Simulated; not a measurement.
Write a Python script for the program's Python interface that makes a breakdown of dispersion, smearing and cutoff terms of SrCrO3, space group Pm-3m. Use (first run): PBEsol, PAW, cutoff 380 eV, 5×5×5 k-points, cold smearing of 0.1 eV, collinear spin, D4 dispersion.

```yaml
crystal:
  lattice:
    - [3.89320, 0.00000, 0.00000]
    - [0.00000, 3.89320, 0.00000]
    - [0.00000, 0.00000, 3.89320]
  atoms:
    - { symbol: Sr, position: [0.50000, 0.50000, 0.50000] }
    - { symbol: Cr, position: [0.00000, 0.00000, 0.00000] }
    - { symbol: O, position: [0.50000, 0.00000, 0.00000] }
    - { symbol: O, position: [0.00000, 0.50000, 0.00000] }
    - { symbol: O, position: [0.00000, 0.00000, 0.50000] }
```

`srcro3.py`:
```python
import dft as az
from pymatgen.core import Lattice, Structure
from pymatgen.io.ase import AseAtomsAdaptor

OCCUPATIONS = 'cold'
SMEARING_WIDTH = 0.1
SCF_TOL = 1e-06
MAX_ITERATIONS = 100

pmg_structure = Structure(
    Lattice([(3.8932, 0.0, 0.0), (0.0, 3.8932, 0.0), (0.0, 0.0, 3.8932)]),
    ['Sr', 'Cr', 'O', 'O', 'O'],
    [
        (0.5, 0.5, 0.5),
        (0.0, 0.0, 0.0),
        (0.5, 0.0, 0.0),
        (0.0, 0.5, 0.0),
        (0.0, 0.0, 0.5),
    ],
)
structure = az.Crystal.from_ase(AseAtomsAdaptor.get_atoms(pmg_structure)).moments(Cr=2.1)

setup = (
    structure.calculation()
    .kpoints(5)
    .occupations(OCCUPATIONS, width=SMEARING_WIDTH)
    .spin(az.SpinTreatment.COLLINEAR)
    .hubbard('Cr', 'd', u_eff=3.0)
    .mixing('broyden', preconditioner='kerker_dos')
    .scf(tolerance=SCF_TOL, max_iterations=MAX_ITERATIONS)
)
with_term = setup.functional('pbesol', dispersion='d4').basis(380).cutoff_correction(630).run(threads=1, backend='cpu').report
without = setup.functional('pbesol').basis(380).run(threads=1, backend='cpu').report
finer = setup.functional('pbesol').basis(630).run(threads=1, backend='cpu').report
removed = az.free_energy_without(with_term, az.EnergyTerm.DISPERSION)
print(f'dispersion term            {with_term["components"]["e_disp"]:.5f} eV')
print(f'F less dispersion          {removed:.5f} eV, run without it {without["free_energy_ev"]:.5f} eV')
print(f'F less smearing term       {az.free_energy_without(without, az.EnergyTerm.SMEARING):.5f} eV')
print(f'estimated gain to 630 eV   {with_term["cutoff_correction"]["energy_ev"]:.5f} eV, found {finer["free_energy_ev"] - without["free_energy_ev"]:.5f} eV')
```

```console
$ python srcro3.py
DeckWarning: basis.ecutwfc = 380 eV is below the records' recommended 420 eV, and the density's cutoff is lower with it unless basis.ecutrho_ratio is high enough to keep the records' density cutoff: compare with a run at a higher cutoff
dispersion term            -0.58672 eV
F less dispersion          -8525.61400 eV, run without it -8525.61400 eV
F less smearing term       -8525.60410 eV
estimated gain to 630 eV   -0.11203 eV, found -0.11010 eV
```
(Warnings from the package without file and line.)

Caveats:
- The settings weren't tested for convergence.
- The cutoff lies under the one recommended for these potentials in some of the runs.
- Other magnetic orders than the one started from may lie lower.
- Dispersion corrections can be off by several per cent in the lattices of metals, and by several GPa in the pressure at a fixed cell.
- U, its shell and the double counting are chosen to explore, and aren't derived for this compound.
- For a metal this k-point mesh is coarse: on a finer one energies can move by several to tens of meV an atom and pressures by half a GPa or more, differences at one mesh by less.
- With one magnetic atom the cell can hold only ferromagnetic order.
- This cell is a computed structure, which may not be the phase found in nature.
- Run time: 110 s on 1 thread of Arm Neoverse V1 (shared host), peak memory 0.72 GiB.
